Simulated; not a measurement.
GePt2: random displacements

Method: DFT PBEsol, scalar-relativistic, plane waves, PAW. Cutoff 420 eV, Γ-centred 6×6×12 k-points, Gaussian smearing of 0.15 eV. Spin–orbit coupling is left out, which can shift energies with elements as heavy as these. No spin polarisation. Energies are free energies at this smearing, counted from the undisturbed cell; pressure is positive in compression.

The undisturbed cell (relaxed at this level; it needn't be the usual structure):

```
Ge Pt
1.0
     6.76073    0.00000    0.00000
    -3.38036    5.85496    0.00000
     0.00000    0.00000    3.45868
Ge Pt
3 6
Cartesian
  3.3804 1.9517 0.0000
  0.0000 3.9033 0.0000
  0.0000 0.0000 1.7293
  4.2115 0.0000 1.7293
  1.2746 2.2077 1.7293
  -2.1058 3.6473 1.7293
  -0.9631 1.6682 0.0000
  2.4173 4.1868 0.0000
  1.9262 0.0000 0.0000
```

The atoms are displaced (Å, in the unstrained cell):

```csv
atom,ux,uy,uz
Ge1,0.036,-0.049,0.032
Ge2,-0.020,0.043,-0.012
Ge3,-0.056,0.032,-0.004
Pt4,-0.025,-0.020,-0.010
Pt5,0.012,-0.027,-0.019
Pt6,0.011,0.016,-0.041
Pt7,0.035,0.038,0.037
Pt8,0.034,-0.020,0.043
Pt9,-0.027,-0.014,-0.025
```

Strain (Voigt, engineering shear): (0.0058, -0.0203, -0.0443, 0.0139, -0.0305, 0.0235).

Q: What are the energy change, the stress and the forces?

A: ΔE = 64.6 meV/atom; stress (xx, yy, zz, yz, xz, xy; compression positive) (13.68, 17.42, 15.85, -1.98, 3.66, -2.38) GPa.
```csv
atom,Fx (eV/Å),Fy,Fz
Ge1,-0.22,0.15,-0.19
Ge2,1.01,-0.60,-0.05
Ge3,0.42,-0.55,0.40
Pt4,0.17,0.12,0.32
Pt5,0.23,0.65,0.27
Pt6,-0.10,-0.10,0.54
Pt7,-0.53,-0.14,-0.75
Pt8,-0.74,-0.08,-0.66
Pt9,-0.23,0.56,0.13
```

Cost: 1 run of about 3.4 core-minutes, on Intel Xeon Processor @ 2.70GHz (shared hosts).